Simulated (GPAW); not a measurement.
# ZnO (zincite) (P6_3mc) in GPAW: further runs, part 2 of 2

GPAW 26.7.0.

## Step 4: Relaxation of cell and atoms, r2SCAN

run.py

```python
from ase.filters import FrechetCellFilter
from ase.io import read, write
from ase.optimize import BFGS
from gpaw import GPAW, PW

atoms = read('ZnO.xyz')

calc = GPAW(mode=PW(800),
            xc='MGGA_X_R2SCAN+MGGA_C_R2SCAN',
            kpts={'size': (6, 6, 3), 'gamma': True},
            occupations={'name': 'fermi-dirac', 'width': 0.05},
            nbands=31,
            convergence={'density': 1e-06, 'energy': 1e-06, 'eigenstates': 1e-10},
            maxiter=150,
            txt='gpaw.txt')
atoms.calc = calc
opt = BFGS(FrechetCellFilter(atoms), trajectory='relax.traj', logfile='-')
done = opt.run(fmax=0.05, steps=60)
calc.write('gs.gpw')
write('result.traj', atoms)
print('Converged:', done)
print('Cell:', atoms.cell.cellpar().round(4))
print('Volume:', round(atoms.get_volume(), 4))
print(atoms.get_scaled_positions().round(5))
```

ZnO.xyz

```xyz
4
Lattice="3.2493080000 0.0000000000 0.0000000000 -1.6246540000 2.8139832727 0.0000000000 0.0000000000 0.0000000000 5.2057090000" Properties=species:S:1:pos:R:3 pbc="T T T"
Zn     1.6246540002      0.9379944241      0.0000000000
Zn    -0.0000000002      1.8759888486      2.6028545000
O     -0.0000000002      1.8759888486      4.5758702681
O      1.6246540002      0.9379944241      1.9730157681
```

Potentials or basis: GPAW PAW data sets (gpaw-data 1.2.1), pw.

Run with:

```
$ OMP_NUM_THREADS=1 python run.py
```

gpaw.txt:

```text
__  _  _
 | _ |_)|_||  |
 |__||  | ||/\| - 26.7.0

Input parameters:
  mode=PW(ecut=800.0),
  convergence={'density': 1e-06, 'energy': 1e-06, 'eigenstates': 1e-10},
  kpts=MonkhorstPack(size=(6, 6, 3), gamma=True),
  maxiter=150,
  nbands=31,
  occupations=Occupations(name='fermi-dirac', width=0.05),
  xc=XC(name='MGGA_X_R2SCAN+MGGA_C_R2SCAN')

Diagonalizing LCAO Hamiltonian
Converting LCAO to pw mode

        O

        Zn

           O

           Zn

Atoms  # Å, Bohr magnetons
|   | symbol |         x |        y |        z |    initial magnetic moments |
|---|--------|-----------|----------|----------|-----------------------------|
| 0 |     Zn |  1.624654 | 0.937994 | 0.000000 | ( 0.0000,  0.0000,  0.0000) |
| 1 |     Zn | -0.000000 | 1.875989 | 2.602854 | ( 0.0000,  0.0000,  0.0000) |
| 2 |      O | -0.000000 | 1.875989 | 4.575870 | ( 0.0000,  0.0000,  0.0000) |
| 3 |      O |  1.624654 | 0.937994 | 1.973016 | ( 0.0000,  0.0000,  0.0000) |

Unit cell  # Å
| periodic |         x |        y |        z |  lengths |     angles |
|----------|-----------|----------|----------|----------|------------|
|      yes |  3.249308 | 0.000000 | 0.000000 | 3.249308 |  90.000000 |
|      yes | -1.624654 | 2.813983 | 0.000000 | 3.249308 |  90.000000 |
|      yes |  0.000000 | 0.000000 | 5.205709 | 5.205709 | 120.000000 |

Number of symmetries: 6
Symmetry operations  # r_c * U_cc + t_c -> r_c
|   | kind |            matrix            |
|---|------|------------------------------|
| 0 |  σ   |  1, 1, 0,  0,-1, 0,  0, 0, 1 |
| 1 |  E   |  1, 0, 0,  0, 1, 0,  0, 0, 1 |
| 2 |  C3  |  0, 1, 0, -1,-1, 0,  0, 0, 1 |
| 3 |  σ   |  0,-1, 0, -1, 0, 0,  0, 0, 1 |
| 4 |  σ   | -1, 0, 0,  1, 1, 0,  0, 0, 1 |
| 5 |  C3  | -1,-1, 0,  1, 0, 0,  0, 0, 1 |
[... 191 lines left out ...]
Gap: 1.236 eV
Transition (v -> c):
  (s=0, k=0, n=17, [0.00, 0.00, 0.00]) -> (s=0, k=0, n=18, [0.00, 0.00, 0.00])
No difference between direct/indirect transitions

Stress tensor  # eV/Ang^3
|         x |        y |         z |
|-----------|----------|-----------|
|  0.013801 | 0.000000 | -0.000000 |
|  0.000000 | 0.013801 |  0.000000 |
| -0.000000 | 0.000000 |  0.003621 |

Forces  # eV/Ang
|       x |        y |        z |
[... 23 lines left out ...]

Unit cell  # Å
| periodic |         x |         y |         z |  lengths |     angles |
|----------|-----------|-----------|-----------|----------|------------|
|      yes |  3.247403 | -0.000000 |  0.000000 | 3.247403 |  90.000000 |
|      yes | -1.623701 |  2.812333 | -0.000000 | 3.247403 |  90.000000 |
|      yes |  0.000000 | -0.000000 |  5.204908 | 5.204908 | 120.000000 |

Number of symmetries: 6
Symmetry operations  # r_c * U_cc + t_c -> r_c
|   | kind |            matrix            |
|---|------|------------------------------|
| 0 |  σ   |  1, 1, 0,  0,-1, 0,  0, 0, 1 |
| 1 |  E   |  1, 0, 0,  0, 1, 0,  0, 0, 1 |
| 2 |  C3  |  0, 1, 0, -1,-1, 0,  0, 0, 1 |
| 3 |  σ   |  0,-1, 0, -1, 0, 0,  0, 0, 1 |
| 4 |  σ   | -1, 0, 0,  1, 1, 0,  0, 0, 1 |
| 5 |  C3  | -1,-1, 0,  1, 0, 0,  0, 0, 1 |
[... 194 lines left out ...]
Gap: 1.237 eV
Transition (v -> c):
  (s=0, k=0, n=17, [0.00, 0.00, 0.00]) -> (s=0, k=0, n=18, [0.00, 0.00, 0.00])
No difference between direct/indirect transitions

Stress tensor  # eV/Ang^3
|        x |         y |         z |
|----------|-----------|-----------|
| 0.012052 |  0.000000 |  0.000000 |
| 0.000000 |  0.012052 | -0.000000 |
| 0.000000 | -0.000000 |  0.003594 |

Forces  # eV/Ang
|        x |       y |        z |
|----------|---------|----------|
| -0.00000 | 0.00000 | -0.05157 |  # Zn   0
|  0.00000 | 0.00000 | -0.05125 |  # Zn   1
| -0.00000 | 0.00000 |  0.05281 |  # O    2
|  0.00000 | 0.00000 |  0.05086 |  # O    3

Interpolating wave functions to new cell

        O

        Zn

           O

           Zn

Atoms  # Å, Bohr magnetons
|   | symbol |         x |        y |         z |    initial magnetic moments |
|---|--------|-----------|----------|-----------|-----------------------------|
| 0 |     Zn |  1.618227 | 0.934284 | -0.005852 | ( 0.0000,  0.0000,  0.0000) |
| 1 |     Zn | -0.000000 | 1.868567 |  2.594021 | ( 0.0000,  0.0000,  0.0000) |
| 2 |      O | -0.000000 | 1.868567 |  4.576569 | ( 0.0000,  0.0000,  0.0000) |
| 3 |      O |  1.618227 | 0.934284 |  1.976502 | ( 0.0000,  0.0000,  0.0000) |

Unit cell  # Å
| periodic |         x |         y |         z |  lengths |     angles |
|----------|-----------|-----------|-----------|----------|------------|
|      yes |  3.236453 | -0.000000 | -0.000000 | 3.236453 |  90.000000 |
|      yes | -1.618227 |  2.802851 |  0.000000 | 3.236453 |  90.000000 |
|      yes | -0.000000 |  0.000000 |  5.199683 | 5.199683 | 120.000000 |

Number of symmetries: 6
Symmetry operations  # r_c * U_cc + t_c -> r_c
|   | kind |            matrix            |
|---|------|------------------------------|
| 0 |  σ   |  1, 1, 0,  0,-1, 0,  0, 0, 1 |
| 1 |  E   |  1, 0, 0,  0, 1, 0,  0, 0, 1 |
| 2 |  C3  |  0, 1, 0, -1,-1, 0,  0, 0, 1 |
| 3 |  σ   |  0,-1, 0, -1, 0, 0,  0, 0, 1 |
| 4 |  σ   | -1, 0, 0,  1, 1, 0,  0, 0, 1 |
| 5 |  C3  | -1,-1, 0,  1, 0, 0,  0, 0, 1 |
[... 194 lines left out ...]
Gap: 1.244 eV
Transition (v -> c):
  (s=0, k=0, n=17, [0.00, 0.00, 0.00]) -> (s=0, k=0, n=18, [0.00, 0.00, 0.00])
No difference between direct/indirect transitions

Stress tensor  # eV/Ang^3
|        x |         y |         z |
|----------|-----------|-----------|
| 0.001869 |  0.000000 |  0.000000 |
| 0.000000 |  0.001869 | -0.000000 |
| 0.000000 | -0.000000 |  0.002465 |

Forces  # eV/Ang
|        x |        y |        z |
|----------|----------|----------|
|  0.00000 |  0.00000 |  0.03374 |  # Zn   0
| -0.00000 |  0.00000 |  0.03413 |  # Zn   1
|  0.00000 |  0.00000 | -0.03489 |  # O    2
|  0.00000 | -0.00000 | -0.03296 |  # O    3

# Writing to gs.gpw (mode='')
```

stdout:

```text
Step          Energy          fmax
BFGS:    0      -34.675747        0.164225
BFGS:    1      -34.676700        0.143225
BFGS:    2      -34.679021        0.034851
Converged: True
Cell: [  3.2365   3.2365   5.1997  90.      90.     120.    ]
Volume: 47.1679
[[0.66667 0.33333 0.99887]
 [0.33333 0.66667 0.49888]
 [0.33333 0.66667 0.88016]
 [0.66667 0.33333 0.38012]]
```

Results:

```yaml
Free_energy: -34.6790 eV
Relaxed_volume: 11.79 Å³/atom
Relaxed_cell: a = 3.236 Å, b = 3.236 Å, c = 5.200 Å, α = 90.00°, β = 90.00°, γ = 120.00°
Space_group_after_relaxing_to_0.05_Å: P6_3mc (No. 186)
Energy_gained_by_relaxing: 0.8 meV/atom
Ionic_steps: 3
Pressure_after_relaxing: -0.3 GPa
Largest_force_after_relaxing: 0.035 eV/Å
Band_gap_on_the_k_mesh: 1.24 eV, direct
```

Forces on the atoms (eV/Å):
```
Zn   0.000  0.000  0.034
Zn   0.000  0.000  0.034
O    0.000  0.000 -0.035
O    0.000  0.000 -0.033
```

Stress tensor (GPa, compression positive):
```
-0.30  0.00  0.00
 0.00 -0.30  0.00
 0.00  0.00 -0.39
```

The path:
| step | energy change (eV) | largest force (eV/Å) | pressure (GPa) | volume (Å³) |
| --- | --- | --- | --- | --- |
| 1 | 0.0000 | 0.0702 | -1.67 | 47.60 |
| 2 | -0.0010 | 0.0528 | -1.48 | 47.54 |
| 3 | -0.0033 | 0.0349 | -0.33 | 47.17 |

Final structure:
```xyz
4
Lattice="3.2365 0.0000 0.0000 -1.6182 2.8029 0.0000 0.0000 0.0000 5.1997" Properties=species:S:1:pos:R:3 pbc="T T T"
Zn    1.6182    0.9343   -0.0059
Zn    0.0000    1.8686    2.5940
O     0.0000    1.8686    4.5766
O     1.6182    0.9343    1.9765
```

Caveat: the k mesh is coarse; the real-space grid changes only in steps as the cell moves; the PAW data sets were made with another functional, which shifts forces and pressure a little. r2SCAN opens gaps a little over a GGA but as a rule still falls short of measured ones.

## Step 5: Relaxation of cell and atoms, RPBE+D3(BJ)

run.py

```python
from ase.calculators.mixing import SumCalculator
from ase.filters import FrechetCellFilter
from ase.io import read, write
from ase.optimize import FIRE
from dftd3.ase import DFTD3
from gpaw import GPAW, PW

atoms = read('POSCAR')

calc = GPAW(mode=PW(800),
            xc='RPBE',
            kpts={'size': (6, 6, 3), 'gamma': True},
            occupations={'name': 'fermi-dirac', 'width': 0.05},
            nbands=31,
            convergence={'density': 1e-05, 'energy': 1e-05},
            maxiter=150,
            txt='gpaw.txt')
atoms.calc = SumCalculator([calc, DFTD3(method='rpbe', damping='d3bj')])
opt = FIRE(FrechetCellFilter(atoms), trajectory='relax.traj', logfile='-')
done = opt.run(fmax=0.02, steps=60)
calc.write('gs.gpw')
write('result.traj', atoms)
print('Converged:', done)
print('Cell:', atoms.cell.cellpar().round(4))
print('Volume:', round(atoms.get_volume(), 4))
print(atoms.get_scaled_positions().round(5))
```

POSCAR

```
ZnO
1.0
    3.2493080000      0.0000000000      0.0000000000
   -1.6246540000      2.8139832727      0.0000000000
    0.0000000000      0.0000000000      5.2057090000
Zn O
2 2
Direct
    0.6666666667      0.3333333333      0.0000000000
    0.3333333333      0.6666666667      0.5000000000
    0.3333333333      0.6666666667      0.8790100000
    0.6666666667      0.3333333333      0.3790100000
```

Potentials or basis: the program's PAW data sets (release 1.2.1) made for this functional, pw.

Run with:

```
$ OMP_NUM_THREADS=1 python run.py
```

Results (log left out):

```yaml
Free_energy: -20.2173 eV
Relaxed_volume: 11.52 Å³/atom
Relaxed_cell: a = 3.216 Å, b = 3.216 Å, c = 5.147 Å, α = 90.00°, β = 90.00°, γ = 120.00°
Space_group_after_relaxing_to_0.05_Å: P6_3mc (No. 186)
Energy_gained_by_relaxing: 5.6 meV/atom
Ionic_steps: 21
Pressure_after_relaxing: 0.0 GPa
Largest_force_after_relaxing: 0.020 eV/Å
Band_gap_on_the_k_mesh: 0.94 eV, direct
Dispersion_energy_per_atom: -0.874 eV
```

Forces in eV/Å, atoms in the order of the input:
```
Zn   0.000  0.000 -0.020
Zn   0.000  0.000 -0.020
O    0.000  0.000  0.019
O    0.000  0.000  0.019
```

The path:
```
step  energy change (eV)  largest force (eV/Å)  pressure (GPa)  volume (Å³)
   1              0.0000                0.0959           -4.53        47.60
   2             -0.0036                0.0794           -4.20        47.48
   3             -0.0095                0.0495           -3.56        47.25
   4             -0.0158                0.0119           -2.63        46.93
   5             -0.0203                0.0259           -1.45        46.54
   6             -0.0220                0.0491           -0.12        46.12
   7             -0.0206                0.0423            1.16        45.73
   8             -0.0207                0.0401            1.14        45.74
   9             -0.0208                0.0357            1.09        45.76
  10             -0.0211                0.0293            1.02        45.78
  11             -0.0213                0.0214            0.92        45.80
  12             -0.0216                0.0123            0.81        45.84
  13             -0.0218                0.0028            0.68        45.87
  14             -0.0220                0.0070            0.54        45.92
  15             -0.0222                0.0157            0.37        45.97
  16             -0.0223                0.0220            0.17        46.03
  17             -0.0224                0.0238           -0.04        46.09
  18             -0.0224                0.0234           -0.04        46.09
  19             -0.0224                0.0225           -0.04        46.09
  20             -0.0224                0.0212           -0.04        46.09
  21             -0.0224                0.0195           -0.04        46.09
```

Final structure:
```xyz
4
Lattice="3.2155 0.0000 0.0000 -1.6078 2.7847 0.0000 0.0000 0.0000 5.1475" Properties=species:S:1:pos:R:3 pbc="T T T"
Zn    1.6078    0.9282   -0.0060
Zn    0.0000    1.8565    2.5678
O     0.0000    1.8565    4.5306
O     1.6078    0.9282    1.9569
```

Levels at points of the mesh, in eV from the valence-band top:
```csv
k point,band 16,band 17,band 18,band 19,band 20,band 21
"(0.00, 0.00, 0.00)",-0.10,0.00,0.00,0.94,5.43,8.48
"(0.50, 0.50, 0.00)",-2.37,-1.31,-0.89,6.00,7.04,7.79
```

Caveat: the k mesh is coarse; the real-space grid changes only in steps as the cell moves. RPBE gaps usually lie below the measured ones, often by a third to a half.

## Step 6: The runs side by side

| task | level | potentials or basis | cell | k mesh | cutoff (eV) | maxiter | optimizer | fmax | max steps | gap on the mesh (eV) | pressure (GPa) | relaxed volume (Å³/atom) | largest force (eV/Å) |
| --- | --- | --- | --- | --- | --- | --- | --- | --- | --- | --- | --- | --- | --- |
| single point | PBE | GPAW PAW data sets (gpaw-data 1.2.1), pw | as given | 8 × 8 × 4 | 600 | 120 | - | - | - | 0.79 | 1.3 | - | 0.07 |
| relaxation of cell and atoms | RPBE | the program's PAW data sets (release 1.2.1) made for this functional, pw | relaxed | 6 × 6 × 3 | 800 | 150 | LBFGS | 0.05 eV/Å | 40 | 0.79 | 0.0 | 12.85 | 0.04 |
| relaxation of cell and atoms | r2SCAN | GPAW PAW data sets (gpaw-data 1.2.1), pw | relaxed | 6 × 6 × 3 | 800 | 150 | BFGS | 0.05 eV/Å | 60 | 1.24 | -0.3 | 11.79 | 0.03 |
| relaxation of cell and atoms | RPBE+D3(BJ) | the program's PAW data sets (release 1.2.1) made for this functional, pw | relaxed | 6 × 6 × 3 | 800 | 150 | FIRE | 0.02 eV/Å | 60 | 0.94 | 0.0 | 11.52 | 0.02 |

Alike in all rows: no spin polarisation; smearing fermi-dirac 0.05 eV.

Caveats: the real-space grid changes only in steps as the cell moves (some runs); the cutoff is short for stress and forces, so pressures can be off by a GPa or more (some runs); the PAW data sets were made with another functional, which shifts forces and pressure a little (some runs).

Absolute energies hang on the potentials; compare differences alone.

## Step 7: How close it comes

Step 2. A measured gap of ZnO is 3.37 eV (quoted in “Electronic structure of alkaline earth and post-transition metal oxides”, 2009, arxiv:0908.1581); the calculated 0.79 eV misses it by -2.58 eV. So large a miss can be the level of theory's own, or it may mean another phase, state or a wrong row. The value is that of PBE, without temperature or zero-point motion. Semilocal functionals fall short of measured gaps as a rule.
